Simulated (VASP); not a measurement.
# GeAs (I4mm) in VASP: a series of runs

The runs below take GeAs through single point, with revPBE.

Everything below comes from runs of VASP 6.6.1. Logs are shortened: lines on timing, memory, paths and dates and some standing lists are left out, and cuts for length are marked.

**1. The undisturbed crystal**

Symmetry: I4mm, No. 107, tetragonal system. The conventional cell has a = 3.733 Å, b = 3.733 Å, c = 6.058 Å, α = 90.00°, β = 90.00°, γ = 90.00°. As (site symmetry 4mm) has 5 Ge at 2.53 to 2.69 Å as nearest neighbours. Ge (site symmetry 4mm) is surrounded by 5 As at 2.53 to 2.69 Å.

Measurements of this composition are mostly on another form, of space group No. 12.

**2. Single point, revPBE (volume scaled by 0.94)**

Input file INCAR:

```
SYSTEM = GeAs
ALGO = Normal ; EDIFF = 1E-6
ENCUT = 520 ; GGA = RE
ISIF = 2 ; ISMEAR = -1
LASPH = .TRUE. ; LCHARG = .FALSE.
LREAL = .FALSE. ; LWAVE = .FALSE.
NBANDS = 16 ; NELM = 60
PREC = Accurate ; SIGMA = 0.01
```

Input file KPOINTS:

```
k-points
0
G
  10 10 10
  0 0 0
```

Input file POSCAR:

```
GeAs
1.0
   -1.8284905326      1.8284905326      2.9672025680
    1.8284905326     -1.8284905326      2.9672025680
    1.8284905326      1.8284905326     -2.9672025680
As Ge
1 1
Direct
    0.4159460000      0.4159460000      0.0000000000
    0.9980540000      0.9980540000      0.0000000000
```

Potentials or basis: VASP PAW PBE potentials, release 64 (As, Ge_d).

Launch:

```bash
cat potpaw_PBE.64/As/POTCAR potpaw_PBE.64/Ge_d/POTCAR > POTCAR
mpirun -np 1 vasp_std > vasp.out
```

OUTCAR:

```text
SYSTEM = GeAs
   EDIFF = 1E-6
   ENCUT = 520
   GGA = RE
   ISIF = 2
   ISMEAR = -1
   LASPH = .TRUE.
   LREAL = .FALSE.
   NELM = 60
   PREC = Accurate

 ion  position               nearest neighbor table
   1  0.416  0.416  0.000-   2 2.48   2 2.63   2 2.63   2 2.63   2 2.63
   2  0.998  0.998  0.000-   1 2.48   1 2.63   1 2.63   1 2.63   1 2.63

  LATTYP: Found a body centered tetragonal cell.
 ALAT       =     3.6569810652
 C/A-ratio  =     1.6227606953

  Lattice vectors:

 A1 = (  -1.8284905326,   1.8284905326,   2.9672025680)
 A2 = (   1.8284905326,  -1.8284905326,   2.9672025680)
 A3 = (   1.8284905326,   1.8284905326,  -2.9672025680)

Analysis of symmetry for initial positions (statically):
=====================================================================
 Subroutine PRICEL returns:
 Original cell was already a primitive cell.

 Routine SETGRP: Setting up the symmetry group for a
 body centered tetragonal supercell.

 Subroutine GETGRP returns: Found  8 space group operations
 (whereof  8 operations were pure point group operations)
 out of a pool of 16 trial point group operations.

The static configuration has the point symmetry C_4v.

Analysis of symmetry for dynamics (positions and initial velocities):
=====================================================================
 Subroutine PRICEL returns:
 Original cell was already a primitive cell.

 Routine SETGRP: Setting up the symmetry group for a
 body centered tetragonal supercell.

 Subroutine GETGRP returns: Found  8 space group operations
 (whereof  8 operations were pure point group operations)
 out of a pool of 16 trial point group operations.

The dynamic configuration has the point symmetry C_4v.

 Subroutine INISYM returns: Found  8 space group operations
 (whereof  8 operations are pure point group operations),
 and found     1 'primitive' translations

----------------------------------------------------------------------------------------

                                     Primitive cell

  volume of cell :      39.6819

  direct lattice vectors                    reciprocal lattice vectors
    -1.828490533  1.828490533  2.967202568     0.000000000  0.273449597  0.168508886
     1.828490533 -1.828490533  2.967202568     0.273449597  0.000000000  0.168508886
     1.828490533  1.828490533 -2.967202568     0.273449597  0.273449597  0.000000000

  length of vectors
     3.935866656  3.935866656  3.935866656     0.321200758  0.321200758  0.386716129

  position of ions in fractional coordinates (direct lattice)
     0.415946000  0.415946000  0.000000000
     0.998054000  0.998054000  0.000000000

  ion indices of the primitive-cell ions
   primitive index   ion index
                 1           1
                 2           2

----------------------------------------------------------------------------------------

 KPOINTS: k-points

Automatic generation of k-mesh.
 Grid dimensions read from file:
 generate k-points for:   10   10   10

 Generating k-lattice:

  Cartesian coordinates                     Fractional coordinates (reciprocal lattice)
     0.000000000  0.027344960  0.016850889     0.100000000  0.000000000  0.000000000
     0.027344960  0.000000000  0.016850889     0.000000000  0.100000000  0.000000000
     0.027344960  0.027344960  0.000000000     0.000000000  0.000000000  0.100000000

  Length of vectors
     0.032120076  0.032120076  0.038671613

  Shift w.r.t. Gamma in fractional coordinates (k-lattice)
     0.000000000  0.000000000  0.000000000

 Subroutine IBZKPT returns following result:
 ===========================================

 Found    102 irreducible k-points:

 Following reciprocal coordinates:
            Coordinates               Weight
  0.000000  0.000000  0.000000      1.000000
  0.100000  0.000000 -0.000000      8.000000
  0.200000  0.000000 -0.000000      8.000000
  0.300000  0.000000 -0.000000      8.000000
  0.400000  0.000000 -0.000000      8.000000
  0.500000 -0.000000  0.000000      4.000000
[... 16 lines left out ...]
  0.300000  0.300000 -0.000000      8.000000
  0.400000  0.300000 -0.000000     16.000000
 [... further k-points ...]
   k-points           NKPTS =    102   k-points in BZ     NKDIM =    102   number of bands    NBANDS=     16
   number of dos      NEDOS =    301   number of ions     NIONS =      2
   total plane-waves  NPLWV =  27000
   dimension x,y,z NGX =    30 NGY =   30 NGZ =   30
   dimension x,y,z NGXF=    60 NGYF=   60 NGZF=   60
   ions per type =               1   1
   NGX,Y,Z   is equivalent  to a cutoff of  12.67, 12.67, 12.67 a.u.
   NGXF,Y,Z  is equivalent  to a cutoff of  25.34, 25.34, 25.34 a.u.
 SYSTEM =  GeAs
   PREC   = accura    normal or accurate (medium, high low for compatibility)
   ISTART =      0    job   : 0-new  1-cont  2-samecut
   ICHARG =      2    charge: 1-file 2-atom 10-const
   ISPIN  =      1    spin polarized calculation?
   LNONCOLLINEAR =      F non collinear calculations
   LSORBIT =      F    spin-orbit coupling
   LASPH  =      T    aspherical Exc in radial PAW
   ENCUT  =  520.0 eV  38.22 Ry    6.18 a.u.   7.32  7.32  7.32*2*pi/ulx,y,z
   NELM   =     60;   NELMIN=  2; NELMDL= -5     # of ELM steps
   EDIFF  = 0.1E-05   stopping-criterion for ELM
   LREAL  =      F    real-space projection
[... 7 lines left out ...]
   TEBEG  =    0.0;   TEEND  =   0.0 temperature during run
   PSTRESS=    0.0 pullay stress
   NELECT =      19.0000    total number of electrons
   NUPDOWN=      -1.0000    fix difference up-down
   EMIN   =  10.00;   EMAX   =-10.00  energy-range for DOS
   EFERMI =   0.00;   METHOD = LEGACY
   ISMEAR =    -1;   SIGMA  =   0.01  broadening in eV -4-tet -1-fermi 0-gaus
   EFERMI_NEDOS =   21; number of points for ismear=-14 and -15
   IALGO  =     38    algorithm
   IMIX   =      4    mixing-type and parameters
     AMIX     =   0.40;   BMIX     =  1.00
     AMIX_MAG =   1.60;   BMIX_MAG =  1.00
  volume/ion in A,a.u.               =      19.84       133.89
  Fermi-wavevector in a.u.,A,eV,Ry     =   1.280743  2.420252 22.317655  1.640301
  Thomas-Fermi vector in A             =   2.413153
   LORBIT       =      0    0 simple, 1 ext, 2 COOP (PROOUT), +10 PAW based schemes
   GGA     = RE    functional components
   LHFCALC =     F    Hartree Fock is set to
   AEXX    =    0.0000 exact exchange contribution
   IVDW    =     0    specifies the selected vdW correction
   LEPSILON=     F    determine dielectric tensor
   LRPA    =     F    only Hartree local field effects (RPA)
 non-spin polarized calculation
  energy-cutoff  :      520.00
  volume of cell :       39.68
 maximum number of plane-waves:      1094
 NGX is ok and might be reduce to    30
   NGX = 15   NGY = 15   NGZ = 15

 number of electron      19.0000004 magnetization

 Free energy of the ion-electron system (eV)
  ---------------------------------------------------
  ext. energy  EPLUGINS =         0.00000000
  ---------------------------------------------------
  free energy    TOTEN  =        -8.39216741 eV

  energy without entropy =       -8.39165301  energy(sigma->0) =       -8.39191021

 E-fermi :   6.1477     XC(G=0): -10.5255

 val. band max:        6.1469130783   @ k =   0.3000   0.2000  -0.0000
 cond. band min:       6.1622876012   @ k =   0.2000   0.1000   0.1000
 fundamental gap:      0.0153745229
 Fermi energy:         6.1476894952

 k-point     1 :       0.0000    0.0000    0.0000
  band No.  band energies     occupation
      1     -18.7114      2.00000
      2     -18.7111      2.00000
      3     -18.7084      2.00000
      4     -18.6949      2.00000
      5     -18.6949      2.00000
      6      -8.1396      2.00000
[... 8 lines left out ...]
     15      13.9246      0.00000
     16      15.2181      0.00000

 k-point     2 :       0.1000    0.0000   -0.0000
  band No.  band energies     occupation
      1     -18.7118      2.00000
      2     -18.7114      2.00000
      3     -18.7074      2.00000
      4     -18.6950      2.00000
      5     -18.6944      2.00000
      6      -8.0025      2.00000
[... 8 lines left out ...]
     15      14.0090      0.00000
     16      14.3720      0.00000

 k-point     3 :       0.2000    0.0000   -0.0000
  band No.  band energies     occupation
      1     -18.7136      2.00000
      2     -18.7119      2.00000
      3     -18.7045      2.00000
      4     -18.6949      2.00000
      5     -18.6931      2.00000
      6      -7.5959      2.00000
[... 8 lines left out ...]
     15      13.6977      0.00000
     16      14.1398      0.00000

 k-point     4 :       0.3000    0.0000   -0.0000
  band No.  band energies     occupation
      1     -18.7159      2.00000
      2     -18.7129      2.00000
      3     -18.7012      2.00000
      4     -18.6942      2.00000
      5     -18.6915      2.00000
      6      -6.9408      2.00000
[... 8 lines left out ...]
     15      14.9300      0.00000
     16      15.1934      0.00000

 k-point     5 :       0.4000    0.0000   -0.0000
  band No.  band energies     occupation
      1     -18.7179      2.00000
      2     -18.7137      2.00000
      3     -18.6993      2.00000
      4     -18.6928      2.00000
      5     -18.6901      2.00000
      6      -6.1178      2.00000
[... 8 lines left out ...]
     15      16.3652      0.00000
     16      17.2616      0.00000

 k-point     6 :       0.5000   -0.0000    0.0000
  band No.  band energies     occupation
      1     -18.7186      2.00000
      2     -18.7140      2.00000
      3     -18.6989      2.00000
      4     -18.6920      2.00000
      5     -18.6896      2.00000
      6      -5.5764      2.00000
[... 8 lines left out ...]
     15      17.9509      0.00000
     16      18.0078      0.00000
[... 267 lines left out ...]
 k-point    21 :      -0.3000    0.2000    0.0000
  band No.  band energies     occupation
      1     -18.7204      2.00000
      2     -18.7079      2.00000
      3     -18.6984      2.00000
      4     -18.6970      2.00000
      5     -18.6915      2.00000
      6      -6.8263      2.00000
[... 8 lines left out ...]
     15      14.6704      0.00000
     16      16.6876      0.00000

 k-point    22 :      -0.2000    0.2000    0.0000
  band No.  band energies     occupation
      1     -18.7175      2.00000
      2     -18.7083      2.00000
      3     -18.7016      2.00000
      4     -18.6969      2.00000
      5     -18.6926      2.00000
      6      -7.3416      2.00000
[... 8 lines left out ...]
     15      14.4435      0.00000
     16      15.4021      0.00000

 k-point    23 :       0.3000    0.3000   -0.0000
  band No.  band energies     occupation
      1     -18.7231      2.00000
      2     -18.7090      2.00000
      3     -18.6960      2.00000
      4     -18.6935      2.00000
      5     -18.6912      2.00000
      6      -5.3763      2.00000
[... 8 lines left out ...]
     15      15.8608      0.00000
     16      17.3976      0.00000

 k-point    24 :       0.4000    0.3000   -0.0000
  band No.  band energies     occupation
      1     -18.7261      2.00000
      2     -18.7074      2.00000
      3     -18.6959      2.00000
      4     -18.6929      2.00000
      5     -18.6900      2.00000
      6      -4.8528      2.00000
[... 8 lines left out ...]
     15      16.9045      0.00000
     16      18.2966      0.00000

 [... further k-points ...]
[... 5 lines left out ...]
  --------------------------------------------------------------------------------------
  -------------------------------------------------------------------------------------
  Total        1.5927238      1.5927238      1.3434631      0.0000000      0.0000000      0.0000000
  in kB       64.3070289     64.3070289     54.2430017      0.0000000      0.0000000      0.0000000
  external PRESSURE =      60.9523532 kB  Pullay stress =       0.0000000 kB

 VOLUME and BASIS-vectors are now :
 -----------------------------------------------------------------------------
  energy-cutoff  :      520.00
  volume of cell :       39.68
      direct lattice vectors                 reciprocal lattice vectors
    -1.828490533  1.828490533  2.967202568     0.000000000  0.273449597  0.168508886
     1.828490533 -1.828490533  2.967202568     0.273449597  0.000000000  0.168508886
     1.828490533  1.828490533 -2.967202568     0.273449597  0.273449597  0.000000000

 POSITION                                       TOTAL-FORCE (eV/Angst)
 -----------------------------------------------------------------------------------
      0.00000      0.00000      2.46839         0.000000      0.000000      0.148220
      0.00000      0.00000      5.92286        -0.000000     -0.000000     -0.148220
 -----------------------------------------------------------------------------------
    total drift:                               -0.000003     -0.000003      0.000396

  FREE ENERGIE OF THE ION-ELECTRON SYSTEM (eV)
  ---------------------------------------------------
  free  energy   TOTEN  =        -8.3921674070 eV

  energy  without entropy=       -8.3916530085  energy(sigma->0) =       -8.39191021
```

It took 42 s on 1 thread of Intel Xeon Platinum 8488C (Sapphire Rapids), shared host; peak memory 0.21 GiB.

Results:

```
Free energy            : -8.3922 eV
Pressure               : 6.1 GPa
Largest force          : 0.148 eV/Å
Band gap on the k mesh : none (metal or under the smearing width)
```

Forces in eV/Å, atoms in the order of the input:
```
As   0.000  0.000  0.148
Ge   0.000  0.000 -0.148
```

Stress tensor (GPa, compression positive):
```
6.43 0.00 0.00
0.00 6.43 0.00
0.00 0.00 5.42
```

Caveat: the PAW data sets were made with another functional, which shifts forces and pressure a little.

(Part 1 of 2 ends here.)
